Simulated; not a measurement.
## TiNi: single point with PBE

Crystal: TiNi.

```
Ni Ti
1.0
     2.73580    0.00000    0.00000
     0.00000    2.73580    0.00000
     0.00000    0.00000    3.58141
Ni Ti
1 1
Cartesian
  0.0000 0.0000 0.0000
  1.3679 1.3679 1.7907
```

The cell comes from a database or a generator and needn't be the stable form of this composition.

* Program: an electronic-structure code
* Task: single point
* Functional: PBE
* Potentials or basis: built-in PAW
* Cutoff: 420 eV (not typed: the program's choice for these potentials)
* k mesh: 8 × 8 × 6
* Occupations: fermi-dirac, width 0.05 eV
* Spin: collinear spin, ferromagnetic start
* Starting moments: [0.5, 0.5] μB
* Fixed moment: 1 μB

```json
{"Pressure": "1.9 GPa", "Net moment": "1.00 μB per cell", "Absolute moment": "1.00 μB per cell", "Site moments": "Ni +0.30; Ti +0.54 μB"}
```

Stress tensor (GPa, compression positive):
```
 2.88  0.00  0.00
 0.00  2.88  0.00
 0.00  0.00 -0.02
```

Run time: 2.5 s on 2 threads of Arm Neoverse V2, on a shared host, peak memory 0.33 GiB.

Caveat: the total moment is fixed, so each spin has its own Fermi level; the thresholds are loose for stress.
